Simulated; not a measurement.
YRh:

```
Rh Y
1.0
     3.40700    0.00000    0.00000
     0.00000    3.40700    0.00000
     0.00000    0.00000    3.40700
Rh Y
1 1
Direct
  0.00000 0.00000 0.00000
  0.50000 0.50000 0.50000
```

```yaml
Program: an electronic-structure code
Task: single point
Functional: PBE
Potentials_or_basis: built-in PAW
Cutoff: "420 eV (not typed: the program's choice for these potentials)"
k_mesh: 8 × 8 × 8
Occupations: fermi-dirac, width 0.05 eV
Spin: no spin polarisation
```

On this cell: pressure 2.8 GPa; largest force zero by symmetry; band gap on the k mesh none (metal or under the smearing width).

The same run follows on a disturbed copy (atoms moved at random, drawn with an rms of 0.05 Å):

```
CELL_PARAMETERS angstrom
3.40700 0.00000 0.00000
0.00000 3.40700 0.00000
0.00000 0.00000 3.40700
ATOMIC_POSITIONS crystal
Rh 0.99611 0.98688 0.00742
Y 0.49327 0.49269 0.49225
```

What changes?

The energy (extrapolated to zero smearing) moves by +3.0 meV/atom; pressure 2.9 GPa; largest force 0.211 eV/Å; band gap on the k mesh none (metal or under the smearing width).

Forces on the atoms (eV/Å):
```
Rh  -0.037  0.075 -0.194
Y    0.037 -0.075  0.194
```

Stress tensor (GPa, compression positive):
```
 2.97 -0.01  0.02
-0.01  2.96 -0.03
 0.02 -0.03  2.85
```

Timing: of two timed runs behind this (PBE single point; inputs of 2 atoms), the shorter took 1.7 s of wall time and the longer 13 s, on 2 threads of Intel Xeon at 2.7 GHz. Launch command: `dft run input.yaml --threads 2 --pin off --max-ram 5120MiB --backend cpu --events-out ev --progress --plain --runs-dir out`. The hosts were shared, and the program was a development build.
